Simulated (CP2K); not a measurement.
Runs of CP2K 2026.2 on C. The structure is hexagonal, space group P6_3/mmc (No. 194). Conventional cell: a = 2.522 Å, b = 2.522 Å, c = 12.356 Å, α = 90.00°, β = 90.00°, γ = 120.00°. Around C (site symmetry 3m) lie 4 C at 1.54 Å. C (site symmetry 3m) is surrounded by 4 C at 1.54 Å. C (site symmetry 3m) has 4 C at 1.54 Å as nearest neighbours. This is a hexagonal form of diamond, not graphite.

| potentials or basis | quickstep method | MIXING ALPHA | basis sets | potentials | ADDED_MOS | gap on the mesh (eV) | pressure (GPa) | largest force (eV/Å) |
| --- | --- | --- | --- | --- | --- | --- | --- | --- |
| POTENTIAL_UZH C GTH-PBE-q4; DZVP-MOLOPT-PBE-GTH basis | GPW | 0.4 | C DZVP-MOLOPT-PBE-GTH-q4 | C GTH-PBE-q4 of POTENTIAL_UZH | [30] | (a) | 4.1 | 0.32 |
| all electrons (GAPW); pob-TZVP-rev2 basis | GAPW | 0.2 | C pob-TZVP-rev2 | C ALL | [30] | 4.40 | 2.5 | 0.33 |
| GTH_POTENTIALS C GTH-PBE-q4; SZV-MOLOPT-SR-GTH basis | GPW | 0.4 | C SZV-MOLOPT-SR-GTH-q4 | C GTH-PBE-q4 of GTH_POTENTIALS | [24] | (b) | 7.8 | 0.39 |
| POTENTIAL_UZH C GTH-PBE-q4; TZVP-MOLOPT-PBE-GTH basis | GPW | 0.4 | C TZVP-MOLOPT-PBE-GTH-q4 | C GTH-PBE-q4 of POTENTIAL_UZH | [30] | 4.74 | 4.1 | 0.33 |
| GTH_POTENTIALS C GTH-PBE-q4; DZVP-MOLOPT-SR-GTH basis | GPW | 0.4 | C DZVP-MOLOPT-SR-GTH-q4 | C GTH-PBE-q4 of GTH_POTENTIALS | [30] | (c) | 3.4 | 0.32 |
| POTENTIAL_UZH C GTH-PBE-q4; TZV2P-MOLOPT-PBE-GTH basis | GPW | 0.4 | C TZV2P-MOLOPT-PBE-GTH-q4 | C GTH-PBE-q4 of POTENTIAL_UZH | [30] | 4.61 | 1.8 | 0.33 |
| POTENTIAL_UZH C GTH-PBE-q4; ccGRB-D basis | GPW | 0.4 | C ccGRB-D-q4 | C GTH-PBE-q4 of POTENTIAL_UZH | [30] | 4.71 | (d) | 0.32 |
| all electrons (GAPW); pob-DZVP-rev2 basis | GAPW | 0.2 | C pob-DZVP-rev2 | C ALL | [30] | 4.68 | 3.5 | 0.33 |

Alike in all rows: task atomic charges; level PBE; no spin polarisation; cell as given; k mesh 9 × 9 × 2; smearing fermi-dirac 0.05 eV.

Problem. Fill in the values left out.

Solution. (a) 4.79; (b) 6.28; (c) 4.53; (d) 8.1.

Caveats: an odd mesh through Γ misses points on the zone boundary, where band edges often lie; the basis of atomic orbitals isn't converged, which shifts pressures, moduli and gaps; a minimal basis gives rough bond lengths, pressures and levels (some runs).

The runs don't all hold the same shells in valence.

Run times: 8 timed runs behind this (inputs of 12 atoms) took 39 s to 9.7 min of wall time each (median 1.9 min), on one thread of Arm Neoverse V1. Launch command: `OMP_NUM_THREADS=1 cp2k.psmp -i c_charges.inp -o c_charges.out`. The hosts were shared with other jobs.
